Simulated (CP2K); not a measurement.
# NbB2 (P6/mmm) in CP2K: reference runs

Reference runs on NbB2: the cell as given and a disturbed copy.

Everything below comes from runs of CP2K 2026.2. Logs are shortened: lines on timing, memory, paths and dates and some standing lists are left out, and cuts for length are marked.

### Step 1. The structure

Symmetry: P6/mmm, No. 191, hexagonal system. Conventional cell: a = 3.086 Å, b = 3.086 Å, c = 3.306 Å, α = 90.00°, β = 90.00°, γ = 120.00°. Around Nb (site symmetry 6/mmm) lie 12 B at 2.43 Å. Around B (site symmetry -6m2) lie 3 B at 1.78 Å.

### Step 2. Single point, PBE

Input file nbb2_scf.inp:

```
&GLOBAL
  PROJECT nbb2_scf
  RUN_TYPE ENERGY_FORCE
  PRINT_LEVEL LOW
&END GLOBAL
&FORCE_EVAL
  METHOD QS
  STRESS_TENSOR ANALYTICAL
  &DFT
    BASIS_SET_FILE_NAME BASIS_MOLOPT_UZH
    POTENTIAL_FILE_NAME POTENTIAL_UZH
    &MGRID
      CUTOFF 450
      REL_CUTOFF 60
      NGRIDS 4
    &END MGRID
    &QS
      METHOD GPW
      EPS_DEFAULT 1.0E-10
    &END QS
    &KPOINTS
      SCHEME MONKHORST-PACK 10 10 8
      GAMMA_CENTERED T
      SYMMETRY T
      SYMMETRY_BACKEND SPGLIB
    &END KPOINTS
    &SCF
      SCF_GUESS ATOMIC
      EPS_SCF 1.0E-6
      MAX_SCF 100
      ADDED_MOS 15
      CHOLESKY OFF
      EPS_EIGVAL 1.0E-7
      &DIAGONALIZATION ON
        ALGORITHM STANDARD
      &END DIAGONALIZATION
      &MIXING ON
        METHOD BROYDEN_MIXING
        ALPHA 0.4
        BETA 1.5
        NBUFFER 8
      &END MIXING
      &SMEAR ON
        METHOD FERMI_DIRAC
        ELECTRONIC_TEMPERATURE [K] 580.226
      &END SMEAR
    &END SCF
    &XC
      &XC_FUNCTIONAL
        &GGA_X_PBE
        &END GGA_X_PBE
        &GGA_C_PBE
        &END GGA_C_PBE
      &END XC_FUNCTIONAL
    &END XC
    &PRINT
      &KPOINTS ON
      &END KPOINTS
      &MULLIKEN ON
      &END MULLIKEN
      &MO ON
        ENERGIES T
        OCCUPATION_NUMBERS T
        &EACH
          QS_SCF 0
        &END EACH
        ADD_LAST NUMERIC
      &END MO
      &LOWDIN ON
      &END LOWDIN
      &HIRSHFELD ON
        SHAPE_FUNCTION DENSITY
      &END HIRSHFELD
    &END PRINT
  &END DFT
  &SUBSYS
    &CELL
      A 3.0860000000 0.0000000000 0.0000000000
      B -1.5430000000 2.6725543961 0.0000000000
      C 0.0000000000 0.0000000000 3.3060000000
      PERIODIC XYZ
    &END CELL
    &COORD
      SCALED
      Nb  0.0000000000 0.0000000000 0.0000000000
      B   0.6666666667 0.3333333333 0.5000000000
      B   0.3333333333 0.6666666667 0.5000000000
    &END COORD
    &KIND Nb
      BASIS_SET TZVP-MOLOPT-PBE-GTH-q13
      POTENTIAL GTH-PBE-q13
    &END KIND
    &KIND B
      BASIS_SET TZVP-MOLOPT-PBE-GTH-q3
      POTENTIAL GTH-PBE-q3
    &END KIND
    &PRINT
      &ATOMIC_COORDINATES ON
      &END ATOMIC_COORDINATES
      &CELL ON
      &END CELL
    &END PRINT
  &END SUBSYS
  &PRINT
    &FORCES ON
    &END FORCES
    &STRESS_TENSOR ON
    &END STRESS_TENSOR
  &END PRINT
&END FORCE_EVAL
```

Potentials or basis: POTENTIAL_UZH Nb GTH-PBE-q13, B GTH-PBE-q3; TZVP-MOLOPT-PBE-GTH basis.

Run with:

```
OMP_NUM_THREADS=1 cp2k.psmp -i nbb2_scf.inp -o nbb2_scf.out
```

nbb2_scf.out:

```text

 CP2K| version string:                                       CP2K version 2026.2
 CP2K| Input file name                                              nbb2_scf.inp

 GLOBAL| Force Environment number                                              1
 GLOBAL| Basis set file name                                    BASIS_MOLOPT_UZH
 GLOBAL| Potential file name                                       POTENTIAL_UZH
 GLOBAL| MM Potential file name                                     MM_POTENTIAL
 GLOBAL| Coordinate file name                                      __STD_INPUT__
 GLOBAL| Method name                                                        CP2K
 GLOBAL| Project name                                                   nbb2_scf
 GLOBAL| Run type                                                   ENERGY_FORCE
 GLOBAL| FFT library                                                       FFTW3
[... 6 lines left out ...]
 GLOBAL| Total number of message passing processes                             1
 GLOBAL| Number of threads for this process                                    1
 GLOBAL| CPU model name                                                  UNKNOWN

 CELL| Volume [angstrom^3]:                                            27.266244
 CELL| Vector a [angstrom]:       3.086     0.000     0.000   |a| =     3.086000
 CELL| Vector b [angstrom]:      -1.543     2.673     0.000   |b| =     3.086000
 CELL| Vector c [angstrom]:       0.000     0.000     3.306   |c| =     3.306000
 CELL| Angle (b,c), alpha [degree]:                                    90.000000
 CELL| Angle (a,c), beta  [degree]:                                    90.000000
 CELL| Angle (a,b), gamma [degree]:                                   120.000000
 CELL| Numerically orthorhombic:                                              NO
 CELL| Periodicity                                                           XYZ

 CELL_REF| Volume [angstrom^3]:                                        27.266244
 CELL_REF| Vector a [angstrom     3.086     0.000     0.000   |a| =     3.086000
 CELL_REF| Vector b [angstrom    -1.543     2.673     0.000   |b| =     3.086000
 CELL_REF| Vector c [angstrom     0.000     0.000     3.306   |c| =     3.306000
 CELL_REF| Angle (b,c), alpha [degree]:                                90.000000
 CELL_REF| Angle (a,c), beta  [degree]:                                90.000000
 CELL_REF| Angle (a,b), gamma [degree]:                               120.000000
 CELL_REF| Numerically orthorhombic:                                          NO
 CELL_REF| Periodicity                                                       XYZ
[... 10 lines left out ...]

  Total number of            - Atomic kinds:                                   2
                             - Atoms:                                          3
                             - Shell sets:                                     3
                             - Shells:                                        25
                             - Primitive Cartesian functions:                 16
                             - Cartesian basis functions:                     77
                             - Spherical basis functions:                     69

  Maximum angular momentum of- Orbital basis functions:                        3
                             - Local part of the GTH pseudopotential:          2
                             - Non-local part of the GTH pseudopotential:      4

 MODULE QUICKSTEP: ATOMIC COORDINATES IN ANGSTROM

   Atom Kind Element         X             Y             Z       Z(eff)     Mass
      1    1 Nb   41      0.000000      0.000000      0.000000  13.0000  92.9064
      2    2 B     5      1.543000      0.890851      1.653000   3.0000  10.8110
      3    2 B     5     -0.000000      1.781703      1.653000   3.0000  10.8110

 SCF PARAMETERS         Density guess:                                    ATOMIC
[... 9 lines left out ...]
                        --------------------------------------------------------
                        level_shift [a.u.]:                             0.000000
                        added MOs                                        15    0
                        --------------------------------------------------------
                        Mixing method:                            BROYDEN_MIXING
                                                charge density mixing in g-space
                        --------------------------------------------------------
                        Smear method:                                FERMI_DIRAC
                        Electronic temperature [K]:                        580.2
                        Electronic temperature [a.u.]:                  1.84E-03
                        Accuracy threshold:                             1.00E-10
                        --------------------------------------------------------
                        No outer SCF

 *******************************************************************************
                                    Kpoints
 *******************************************************************************
 BRILLOUIN| K-point scheme                                        Monkhorst-Pack
 BRILLOUIN| K-Point grid                                            10   10    8
 BRILLOUIN| Gamma-centered k-point mesh                                     ON
[... 49 lines left out ...]

 Extrapolation method: initial_guess

 Number of electrons:                                                         19
 Number of occupied orbitals:                                                 10
 Number of molecular orbitals:                                                25

 Number of orbital functions:                                                 69
 Number of independent orbital functions:                                     69

 SCF WAVEFUNCTION OPTIMIZATION

  Step     Update method      Time    Convergence         Total energy    Change
  ------------------------------------------------------------------------------
     1 NoMix/Diag. 0.40E+00    8.3     1.45824166       -63.2123353021 -6.32E+01
     2 Broy./Diag. 0.40E+00    6.5     0.39425653       -63.6836861922 -4.71E-01
     3 Broy./Diag. 0.40E+00    6.6     0.34778517       -62.9978365152  6.86E-01
     4 Broy./Diag. 0.40E+00    6.6     0.04826857       -62.2754267019  7.22E-01
     5 Broy./Diag. 0.40E+00    6.6     0.02488243       -62.3987213917 -1.23E-01
     6 Broy./Diag. 0.40E+00    6.6     0.00332719       -62.3757806106  2.29E-02
     7 Broy./Diag. 0.40E+00    6.6     0.00210210       -62.3756418858  1.39E-04
     8 Broy./Diag. 0.40E+00    6.6     0.00022857       -62.3700252426  5.62E-03
     9 Broy./Diag. 0.40E+00    6.6     0.00019396       -62.3698866812  1.39E-04
    10 Broy./Diag. 0.40E+00    6.6     0.00001753       -62.3697403499  1.46E-04
    11 Broy./Diag. 0.40E+00    6.6     0.00001084       -62.3698295973 -8.92E-05
    12 Broy./Diag. 0.40E+00    6.6     0.00000316       -62.3698550736 -2.55E-05
    13 Broy./Diag. 0.40E+00    6.6     0.00000117       -62.3698588491 -3.78E-06
    14 Broy./Diag. 0.40E+00    6.6     0.00000017       -62.3698590636 -2.14E-07

  *** SCF run converged in    14 steps ***

  Electronic density on regular grids:        -18.9999999997        0.0000000003
  Core density on regular grids:               18.9999999979       -0.0000000021
  Total charge density on r-space grids:       -0.0000000019
  Total charge density g-space grids:          -0.0000000019

  Overlap energy of the core charge distribution:               0.00000010965813
  Self energy of the core charge distribution:               -115.31288668858271
  Core Hamiltonian energy:                                     27.74776399445922
  Hartree energy:                                              34.34880137876898
  Exchange-correlation energy:                                 -9.15318034134854
  Electronic entropic energy:                                  -0.00035751658459
  Fermi energy:                                                 0.56723224602911

  Total energy:                                               -62.36985906362885
  Total energy (extrapolated to T->0):                        -62.36968030533656

 MO| EIGENVALUES AND OCCUPATION NUMBERS FOR K POINT 1
 MO|
 MO|  Index      Eigenvalue [a.u.]        Eigenvalue [eV]             Occupation
 MO|      1              -1.474984             -40.136369               2.000000
 MO|      2              -0.612669             -16.671562               2.000000
 MO|      3              -0.611728             -16.645963               2.000000
 MO|      4              -0.600277             -16.334362               2.000000
 MO|      5               0.169453               4.611055               2.000000
 MO|      6               0.228175               6.208949               2.000000
[... 420 lines left out ...]
 MO|     24               1.485951              40.434770               0.000000
 MO|     25               1.658407              45.127552               0.000000
 MO| Sum:                                                              20.000000
 MO| E(Fermi):            0.567232 a.u.         15.435174 eV

 [... the levels of further k-points ...]

 !-----------------------------------------------------------------------------!
                     Mulliken Population Analysis

 #  Atom  Element  Kind  Atomic population                           Net charge
       1     Nb       1         12.111309                              0.888691
       2     B        2          3.443637                             -0.443637
       3     B        2          3.445054                             -0.445054
 # Total charge                             19.000000                  0.000000

 !-----------------------------------------------------------------------------!

 !-----------------------------------------------------------------------------!
                           Hirshfeld Charges

  #Atom  Element  Kind  Ref Charge     Population                    Net charge
      1       Nb     1      13.000         12.602                         0.398
      2       B      2       3.000          3.199                        -0.199
      3       B      2       3.000          3.199                        -0.199

  Total Charge                                                           -0.000
 !-----------------------------------------------------------------------------!

 LOWDIN POPULATION ANALYSIS

 #  Atom  Element  Kind  Atomic population                           Net charge
       1     Nb       1         13.785304                             -0.785304
       2     B        2          2.607347                              0.392653
       3     B        2          2.607349                              0.392651
 # Total charge                             19.000000                 -0.000000

 ENERGY| Total FORCE_EVAL ( QS ) energy [hartree]            -62.369858995076108

 FORCES| Atomic forces [hartree/bohr]
 FORCES|   Atom     x               y               z               |f|
 FORCES|      1  1.44082162E-09 -6.34185583E-09 -2.44994767E-13   6.50346849E-09
 FORCES|      2  2.93416704E-08  1.05673088E-08  1.58770791E-15   3.11865618E-08
 FORCES|      3 -3.07811334E-08 -4.23268728E-09  1.17919227E-16   3.10707872E-08
 FORCES| Sum     1.35864453E-12 -7.23429835E-12 -2.43289140E-13
 FORCES| Total atomic force                                       7.36479309E-12

 STRESS| Analytical stress tensor [bar]
 STRESS|                        x                   y                   z
 STRESS|      x        7.74097578089E+04   4.00951122997E-01  -7.07172477671E-09
 STRESS|      y        4.00951122997E-01   7.74097251513E+04   2.22394106342E-09
 STRESS|      z       -7.07172477671E-09   2.22394106342E-09   8.26532029827E+04
 STRESS| 1/3 Trace                                             7.91575619810E+04
 STRESS| Determinant                                           4.95280149600E+14

 STRESS| Eigenvectors and eigenvalues of the analytical stress tensor [bar]
 STRESS|                        1                   2                   3
 STRESS| Eigenvalues   7.74093401966E+04   7.74101427636E+04   8.26532029827E+04
 STRESS|      x          -0.692570758832      0.721349945596     -0.000000000001
 STRESS|      y           0.721349945596      0.692570758832      0.000000000000
 STRESS|      z          -0.000000000001      0.000000000001      1.000000000000
```

Wall time 1.8 min (1 thread of Arm Neoverse V2, shared host); peak memory 0.36 GiB.

What came out:

```yaml
Free_energy: -1697.1702 eV
Pressure: 7.9 GPa
Band_gap_on_the_k_mesh: none (metal or under the smearing width)
Mulliken_charges: Nb +0.89; B -0.44, -0.45 e
Hirshfeld_charges: Nb +0.40; B -0.20 e
```

Levels at points of the mesh, in eV from the Fermi level:
```tsv
k point	band 6	band 7	band 8	band 9	band 10	band 11	band 12	band 13
(0.00, 0.00, 0.00)	-4.35	-4.35	-4.33	-3.12	1.34	1.34	3.20	3.20
(0.00, 0.00, 0.50)	-8.59	-2.00	-2.00	-1.76	-1.76	-1.15	-1.15	0.66
(0.00, 0.50, 0.00)	-9.76	-5.29	-4.51	-4.26	0.37	1.77	2.70	3.29
(0.00, 0.50, 0.50)	-8.16	-6.32	-5.86	-3.28	2.22	3.08	3.87	5.17
```

Caveat: Mulliken charges move with the basis; the basis of atomic orbitals isn't converged, which shifts pressures, moduli and gaps.

### Step 3. Single point, PBE (atoms moved at random, drawn with an rms of 0.05 Å)

Changes to nbb2_scf.inp since step 2:

```diff
@@ -14,3 +14,3 @@
       REL_CUTOFF 60
-      NGRIDS 4
+      NGRIDS 5
     &END MGRID
@@ -73,2 +73,11 @@
       &END HIRSHFELD
+      &E_DENSITY_CUBE ON
+        STRIDE 1
+      &END E_DENSITY_CUBE
+      &V_HARTREE_CUBE ON
+        STRIDE 1
+      &END V_HARTREE_CUBE
+      &ELF_CUBE ON
+        STRIDE 1
+      &END ELF_CUBE
     &END PRINT
@@ -83,6 +92,5 @@
     &COORD
-      SCALED
-      Nb  0.0000000000 0.0000000000 0.0000000000
-      B   0.6666666667 0.3333333333 0.5000000000
-      B   0.3333333333 0.6666666667 0.5000000000
+      Nb  0.0031554350 -0.0155836647 0.0344981100
+      B   1.5285328320 0.8821888257 1.6358451660
+      B   0.0389854380 1.7519288931 1.7126898300
     &END COORD
@@ -101,2 +109,4 @@
       &END CELL
+      &SYMMETRY ON
+      &END SYMMETRY
     &END PRINT
```

Potentials or basis: POTENTIAL_UZH Nb GTH-PBE-q13, B GTH-PBE-q3; TZVP-MOLOPT-PBE-GTH basis.

Run with:

```
OMP_NUM_THREADS=1 cp2k.psmp -i nbb2_scf.inp -o nbb2_scf.out
```

nbb2_scf.out:

```text

 CP2K| version string:                                       CP2K version 2026.2
 CP2K| Input file name                                              nbb2_scf.inp

 GLOBAL| Force Environment number                                              1
 GLOBAL| Basis set file name                                    BASIS_MOLOPT_UZH
 GLOBAL| Potential file name                                       POTENTIAL_UZH
 GLOBAL| MM Potential file name                                     MM_POTENTIAL
 GLOBAL| Coordinate file name                                      __STD_INPUT__
 GLOBAL| Method name                                                        CP2K
 GLOBAL| Project name                                                   nbb2_scf
 GLOBAL| Run type                                                   ENERGY_FORCE
 GLOBAL| FFT library                                                       FFTW3
[... 6 lines left out ...]
 GLOBAL| Total number of message passing processes                             1
 GLOBAL| Number of threads for this process                                    1
 GLOBAL| CPU model name                                                  UNKNOWN

 CELL| Volume [angstrom^3]:                                            27.266244
 CELL| Vector a [angstrom]:       3.086     0.000     0.000   |a| =     3.086000
[... 648 lines left out ...]

               ----- ELF is computed on the real space grid -----

 ELF is written in Cube    file format to the file:

 nbb2_scf-ELF_S1-1_0.cube

 ENERGY| Total FORCE_EVAL ( QS ) energy [hartree]            -62.368305773090299

 FORCES| Atomic forces [hartree/bohr]
 FORCES|   Atom     x               y               z               |f|
 FORCES|      1  2.06011673E-03 -7.80066545E-04 -4.15742944E-03   4.70497654E-03
 FORCES|      2  1.30712113E-02 -5.75036940E-03  1.12409335E-02   1.81736595E-02
 FORCES|      3 -1.51357769E-02  6.53074550E-03 -7.09395701E-03   1.79462142E-02
 FORCES| Sum    -4.44886638E-06  3.09557315E-07 -1.04529436E-05
 FORCES| Total atomic force                                       1.13645179E-05

 STRESS| Analytical stress tensor [bar]
 STRESS|                        x                   y                   z
 STRESS|      x        8.41086062972E+04  -3.22570349414E+02   1.01748169366E+03
 STRESS|      y       -3.22570349414E+02   8.24786933586E+04  -2.97627850635E+02
 STRESS|      z        1.01748169366E+03  -2.97627850635E+02   8.72453070915E+04
 STRESS| 1/3 Trace                                             8.46108689158E+04
 STRESS| Determinant                                           6.05133627115E+14

 STRESS| Eigenvectors and eigenvalues of the analytical stress tensor [bar]
 STRESS|                        1                   2                   3
 STRESS| Eigenvalues   8.24147091228E+04   8.38434952453E+04   8.75744023792E+04
 STRESS|      x           0.172945207583      0.942113344260      0.287249720177
 STRESS|      y           0.984633159168     -0.158199505654     -0.073962546456
 STRESS|      z           0.024238338260     -0.295627067398      0.954995884797
```

Run time: 2.8 min. Hardware: 1 thread of Arm Neoverse V2, shared host; peak memory 0.49 GiB.

What came out:

* Free energy: -1697.1279 eV
* Pressure: 8.5 GPa
* Largest force: 0.935 eV/Å
* Band gap on the k mesh: none (metal or under the smearing width)
* Mulliken charges: Nb +0.89; B -0.45 e
* Hirshfeld charges: Nb +0.40; B -0.20 e

Forces in eV/Å, atoms in the order of the input:
```
Nb   0.106 -0.040 -0.214
B    0.672 -0.296  0.578
B   -0.778  0.336 -0.365
```

Caveat: Mulliken charges move with the basis; the basis of atomic orbitals isn't converged, which shifts pressures, moduli and gaps.
